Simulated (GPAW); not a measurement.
Runs of GPAW 26.7.0 on NbRu. It takes space group C2/m (No. 12, monoclinic). The conventional cell has a = 4.658 Å, b = 3.274 Å, c = 4.237 Å, α = 90.00°, β = 90.20°, γ = 90.00°. Ru (site symmetry 2/m) has 4 Nb at 2.68 Å and 4 Ru at 2.85 Å as nearest neighbours. Nb (site symmetry 2/m) is surrounded by 4 Ru at 2.68 Å and 4 Nb at 2.85 Å. The cell comes from a database or a generator and needn't be the stable form of this composition.

```tsv
task	level	potentials or basis	cell	k mesh	band path	band points	mesh quality	gap on the mesh (eV)	pressure (GPa)
single point	PBEsol	PAW data sets generated in the run's folder for this functional, pw	atoms moved at random, drawn with an rms of 0.05 Å	10 × 10 × 6	-	-	not flagged	none	-10.7
band structure	LDA	the program's PAW data sets (release 1.2.1) made for this functional, pw	as given	7 × 7 × 4	GYFLI,I1ZHF1,H1Y1XGN,MG	80	coarse	-	-15.5
band structure	PBEsol	PAW data sets generated in the run's folder for this functional, pw	as given	7 × 7 × 4	GYFLI,I1ZHF1,H1Y1XGN,MG	80	coarse	-	(a)
single point	PBEsol	PAW data sets generated in the run's folder for this functional, pw	as given	10 × 10 × 6	-	-	not flagged	none	-10.8
```

Alike in all rows: no spin polarisation; cutoff (eV) 600; smearing fermi-dirac 0.05 eV.

Question: Estimate the missing entries.

Answer: (a) -10.5.

Caveats: some runs use coarse meshes.

A k mesh can miss the band edges, and the runs leave out spin-orbit coupling on Nb, Ru.

A gap of «none» marks a metal or a gap under the smearing width.

Wall times with 2 atoms in the input: LDA band structure, 57 s; PBEsol band structure, 60 s; PBEsol single point (2 runs), 1.7 to 2.9 min each. They ran on one thread of Arm Neoverse V2. This isn't a like-for-like benchmark. The hosts were shared, so the times are rough.
